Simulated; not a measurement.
# S: energies, forces and stress near the listed structure, part 2 of 2

How do energy, forces, pressure and gap of S change under further strains and shifts, swapped elements, distortions that keep the symmetry, other functionals? Each case is one self-consistent run.

DFT PBE, scalar-relativistic, plane waves, PAW. The steps go on from the part before.

**7. A change within the space group**

Against the listed cell: strain xx, yy, zz, yz, xz, xy = +2.3, +2.3, +2.3, +0.0, +0.0, +0.0 %.

Input file input.yaml:

```yaml
crystal:
  lattice:
    - [0.0, 2.0395822098, 2.0395822098]
    - [2.0395822098, 0.0, 2.0395822098]
    - [2.0395822098, 2.0395822098, 0.0]
  atoms:
    - { symbol: S, position: [0.0, 0.0, 0.0] }
basis:
  ecutwfc: 420
kpoints:
  mp_grid: { grid: [18, 18, 18] }
hamiltonian:
  xc: pbe
scf:
  occupations: { method: gaussian, width: 0.1 }
output:
  forces: true
  stress: true
  eigenvalues: true
```

On the command line:

```bash
dft run input.yaml --threads 1 --pin off --max-ram 1331MiB --backend cpu --events-out ev --progress --plain --runs-dir out
```

Standard output (excerpt; [...] marks lines left out):

```text
Warning: RAYON_NUM_THREADS=1 ignored (pool sized by the plan → 1); use --threads N
[...]
Pseudopotentials: kind: paw
Pseudopotential: S, paw, valence charge 6, recommended cutoff 420 eV (normal), S.paw
Functional definition: PBE
[...]
Crystal: 1 atoms, lattice volume = 16.969 Å³
Basis set: ecut = 420 eV, 331 PW (Γ), exchange–correlation on 40×40×40 points (8 copies of the dense FFT grid, shifted against one another)
Bands: 7, of which v1, the nominal top of the filled ones, is band 3 counted from 1 (2 counted from 0)
Symmetry: 48 space group operations
Space group: Fm-3m (ITA 225), of the structure as read, at distance tolerance 2.6e-5 Å
k-points: 195 of 5832
[...]
SCF iter   1: F=—  HF=-900.764328 eV  |F-HF|=—  |Δ(HF+E_count)|=         —  Δρ=1.36e-3  dr2=1.19e-4  ethr=1.77e-3  ⟨swp⟩=7.5  Hψ=12423  notcnv=0
[...]
SCF iter   6: F=-900.764738 eV  HF=-900.764738 eV  |F-HF|=1.84e-9  |Δ(HF+E_count)|=   2.73e-9  Δρ=4.10e-6  dr2=3.05e-9  ethr=5.27e-11  ⟨swp⟩=2.2  Hψ=4557  notcnv=0
[...]
SCF converged after 6 iterations
Free energy (F): -900.764738 eV
[...]
E sigma→0 (E₀):  -900.762061 eV
Entropy (-TS):   -0.005354 eV (-5.354 meV/atom)
Fermi energy:    7.945433 eV
[...]
--- Forces (eV/Å), atoms counted from 1 ---
  atom   1  S      0.00000000     0.00000000     0.00000000
[...]
--- Stress (GPa, compression-positive) ---
       -4.544942       0.000000       0.000000
        0.000000      -4.544942       0.000000
        0.000000      -0.000000      -4.544942
  P = ⅓ Tr σ = -4.5449 GPa (-45.449 kbar)
--- Band table (eV; the first three rows and the last of 195) ---
  k-point 0: bands = ["-8.1150", "10.7692", "10.7692", "10.7692", "19.7372", "19.7372", "19.7372"]
[...]
```

Run time: 3.3 s. Hardware: 1 thread of an x86-64 CPU, shared host; peak memory 0.3 GiB.

**8. A change within the space group**

What differs from the listed cell: strain xx, yy, zz, yz, xz, xy = +2.4, +2.4, +2.4, +0.0, +0.0, +0.0 %.

Edit input.yaml of step 7 so:

```diff
@@ -2,5 +2,5 @@
   lattice:
-    - [0.0, 2.0395822098, 2.0395822098]
-    - [2.0395822098, 0.0, 2.0395822098]
-    - [2.0395822098, 2.0395822098, 0.0]
+    - [0.0, 2.0427133398, 2.0427133398]
+    - [2.0427133398, 0.0, 2.0427133398]
+    - [2.0427133398, 2.0427133398, 0.0]
   atoms:
```

On the command line:

```bash
dft run input.yaml --threads 1 --pin off --max-ram 1331MiB --backend cpu --events-out ev --progress --plain --runs-dir out
```

Standard output (excerpt; [...] marks lines left out):

```text
Warning: RAYON_NUM_THREADS=1 ignored (pool sized by the plan → 1); use --threads N
[...]
[... 3 set-up lines as earlier in the session ...]
[...]
Crystal: 1 atoms, lattice volume = 17.047 Å³
Basis set: ecut = 420 eV, 331 PW (Γ), exchange–correlation on 40×40×40 points (8 copies of the dense FFT grid, shifted against one another)
Bands: 7, of which v1, the nominal top of the filled ones, is band 3 counted from 1 (2 counted from 0)
[... 2 set-up lines as earlier in the session ...]
k-points: 195 of 5832
[...]
SCF iter   1: F=—  HF=-900.762051 eV  |F-HF|=—  |Δ(HF+E_count)|=         —  Δρ=1.34e-3  dr2=1.11e-4  ethr=1.77e-3  ⟨swp⟩=7.5  Hψ=12428  notcnv=0
[...]
SCF iter   6: F=-900.762453 eV  HF=-900.762453 eV  |F-HF|=1.58e-9  |Δ(HF+E_count)|=   2.73e-9  Δρ=3.79e-6  dr2=2.64e-9  ethr=4.64e-11  ⟨swp⟩=2.2  Hψ=4558  notcnv=0
[...]
SCF converged after 6 iterations
Free energy (F): -900.762453 eV
[...]
E sigma→0 (E₀):  -900.759759 eV
Entropy (-TS):   -0.005387 eV (-5.387 meV/atom)
Fermi energy:    7.875192 eV
[...]
--- Forces (eV/Å), atoms counted from 1 ---
  atom   1  S      0.00000000     0.00000000     0.00000000
[...]
--- Stress (GPa, compression-positive) ---
       -4.807841       0.000000       0.000000
        0.000000      -4.807841       0.000000
        0.000000      -0.000000      -4.807841
  P = ⅓ Tr σ = -4.8078 GPa (-48.078 kbar)
--- Band table (eV; the first three rows and the last of 195) ---
  k-point 0: bands = ["-8.1419", "10.6773", "10.6773", "10.6773", "19.6668", "19.6668", "19.6668"]
[...]
```

Wall time 3.6 s (1 thread of an x86-64 CPU, shared host); peak memory 0.3 GiB.

**9. Functional and cell changed: r2SCAN**

Against the listed cell: strain xx, yy, zz, yz, xz, xy = +0.8, +0.8, +0.8, +0.0, +0.0, +0.0 %.

Input file input.yaml:

```yaml
crystal:
  lattice:
    - [0.0, 2.0112026044, 2.0112026044]
    - [2.0112026044, 0.0, 2.0112026044]
    - [2.0112026044, 2.0112026044, 0.0]
  atoms:
    - { symbol: S, position: [0.0, 0.0, 0.0] }
basis:
  ecutwfc: 500
kpoints:
  mp_grid: { grid: [18, 18, 18] }
hamiltonian:
  xc: r2scan
scf:
  occupations: { method: gaussian, width: 0.1 }
output:
  forces: true
  stress: true
  eigenvalues: true
```

On the command line:

```bash
dft run input.yaml --threads 1 --pin off --max-ram 1331MiB --backend cpu --events-out ev --progress --plain --runs-dir out
```

Standard output (excerpt; [...] marks lines left out):

```text
Warning: RAYON_NUM_THREADS=1 ignored (pool sized by the plan → 1); use --threads N
[...]
[... 1 set-up line as earlier in the session ...]
Pseudopotential: S, paw, valence charge 6, recommended cutoff 500 eV (meta_gga), S.paw
Functional definition: r2SCAN
[...]
Crystal: 1 atoms, lattice volume = 16.270 Å³
Basis set: ecut = 500 eV, 411 PW (Γ), exchange–correlation on 96×96×96 points (64 copies of the dense FFT grid, shifted against one another)
Bands: 7, of which v1, the nominal top of the filled ones, is band 3 counted from 1 (2 counted from 0)
[... 2 set-up lines as earlier in the session ...]
k-points: 195 of 5832
[...]
SCF iter   1: F=—  HF=-904.361643 eV  |F-HF|=—  |Δ(HF+E_count)|=         —  Δρ=5.35e-3  dr2=3.23e-3  dr2_τ=3.93e-3  ethr=1.77e-3  ⟨swp⟩=7.3  Hψ=12572  notcnv=0
[...]
SCF iter   6: F=-904.369088 eV  HF=-904.369088 eV  |F-HF|=2.61e-11  |Δ(HF+E_count)|=   9.63e-9  Δρ=8.68e-7  dr2=1.01e-10  dr2_τ=1.11e-11  ethr=4.81e-11  ⟨swp⟩=2.0  Hψ=4605  notcnv=0
[...]
SCF converged after 6 iterations
Free energy (F): -904.369088 eV
[...]
E sigma→0 (E₀):  -904.366662 eV
Entropy (-TS):   -0.004852 eV (-4.852 meV/atom)
Fermi energy:    8.478426 eV
[...]
--- Forces (eV/Å), atoms counted from 1 ---
  atom   1  S      0.00000000     0.00000000    -0.00000000
[...]
--- Stress (GPa, compression-positive) ---
       -1.164814      -0.000000      -0.000000
       -0.000000      -1.164814      -0.000000
       -0.000000      -0.000000      -1.164814
  P = ⅓ Tr σ = -1.1648 GPa (-11.648 kbar)
--- Band table (eV; the first three rows and the last of 195) ---
  k-point 0: bands = ["-8.7704", "11.6829", "11.6829", "11.6829", "20.8417", "20.8417", "20.8417"]
[...]
```

Run time: 7.1 s. Hardware: 1 thread of an x86-64 CPU, shared host; peak memory 0.37 GiB.

**10. Another functional, on a distorted cell: r2SCAN**

What differs from the listed cell: strain xx, yy, zz, yz, xz, xy = +0.8, +0.8, +0.8, +0.0, +0.0, +0.0 %.

Input file input.yaml:

```yaml
crystal:
  lattice:
    - [0.0, 2.0096669546, 2.0096669546]
    - [2.0096669546, 0.0, 2.0096669546]
    - [2.0096669546, 2.0096669546, 0.0]
  atoms:
    - { symbol: S, position: [0.0, 0.0, 0.0] }
basis:
  ecutwfc: 500
kpoints:
  mp_grid: { grid: [18, 18, 18] }
hamiltonian:
  xc: r2scan
scf:
  occupations: { method: gaussian, width: 0.1 }
output:
  forces: true
  stress: true
  eigenvalues: true
  populations: true
```

On the command line:

```bash
dft run input.yaml --threads 1 --pin off --max-ram 1331MiB --backend cpu --events-out ev --progress --plain --runs-dir out
```

Standard output (excerpt; [...] marks lines left out):

```text
Warning: RAYON_NUM_THREADS=1 ignored (pool sized by the plan → 1); use --threads N
[...]
[... 3 set-up lines as earlier in the session ...]
[...]
Crystal: 1 atoms, lattice volume = 16.233 Å³
Basis set: ecut = 500 eV, 411 PW (Γ), exchange–correlation on 96×96×96 points (64 copies of the dense FFT grid, shifted against one another)
Bands: 7, of which v1, the nominal top of the filled ones, is band 3 counted from 1 (2 counted from 0)
[... 2 set-up lines as earlier in the session ...]
k-points: 195 of 5832
[...]
SCF iter   1: F=—  HF=-904.361817 eV  |F-HF|=—  |Δ(HF+E_count)|=         —  Δρ=5.36e-3  dr2=3.24e-3  dr2_τ=3.93e-3  ethr=1.77e-3  ⟨swp⟩=7.3  Hψ=12581  notcnv=0
[...]
SCF iter   6: F=-904.369340 eV  HF=-904.369340 eV  |F-HF|=2.79e-11  |Δ(HF+E_count)|=   1.00e-8  Δρ=8.27e-7  dr2=8.78e-11  dr2_τ=1.01e-11  ethr=4.91e-11  ⟨swp⟩=2.0  Hψ=4622  notcnv=0
[...]
SCF converged after 6 iterations
Free energy (F): -904.369340 eV
[...]
E sigma→0 (E₀):  -904.366921 eV
Entropy (-TS):   -0.004838 eV (-4.838 meV/atom)
Fermi energy:    8.515096 eV
[...]
--- Forces (eV/Å), atoms counted from 1 ---
  atom   1  S      0.00000000    -0.00000000    -0.00000000
[...]
--- Stress (GPa, compression-positive) ---
       -0.992296       0.000000      -0.000000
       -0.000000      -0.992296      -0.000000
       -0.000000       0.000000      -0.992296
  P = ⅓ Tr σ = -0.9923 GPa (-9.923 kbar)
--- Band table (eV; the first three rows and the last of 195) ---
  k-point 0: bands = ["-8.7576", "11.7320", "11.7320", "11.7320", "20.8781", "20.8781", "20.8781"]
[...]
--- Löwdin populations: 1 site ---
  site symbol       q [e]
     0      S      5.9336
  spilling = 0.011071 (of n_electrons = 6.000000)
```

Wall time 8.9 s (1 thread of an x86-64 CPU, shared host); peak memory 0.36 GiB.

Site by site:

```
atom  Löwdin electrons
  S1              5.93
```

**11. Results**

What follows sums up all 2 parts.

| step | case | energy (meV/atom) | pressure (GPa) | largest force (eV/Å) | gap on the mesh (eV) |
| --- | --- | --- | --- | --- | --- |
| 2 | a change within the space group | +0.0 | -0.8 | 0.00 | 0.00 |
| 3 | a change within a subgroup | -15.3* | 0.2 | 0.00 | 0.00 |
| 4 | a distortion of lower symmetry | +16.8* | -5.6 | 0.00 | 0.00 |
| 6 | one element swapped, cell strained: S → Se | n/a | -2.4 | 0.00 | 0.00 |
| 7 | a change within the space group | +16.4 | -4.5 | 0.00 | 0.00 |
| 8 | a change within the space group | +18.7 | -4.8 | 0.00 | 0.00 |
| 9 | functional and cell changed: r2SCAN | n/a | -1.2 | 0.00 | 0.00 |
| 10 | another functional, on a distorted cell: r2SCAN | n/a | -1.0 | 0.00 | 0.00 |

Energies are counted from step 2, with the smearing taken to zero; a star marks another k mesh, which can shift energies by itself, so starred rows don't rank against the others. Other atoms or functionals have another zero of energy (n/a). A gap of 0.00 means none on the mesh at this level.

What this shows: The distorted cells of the listed formula and level show no gap on the mesh. The final runs have no spin polarisation, so no magnetic state was tried and one may lie lower.
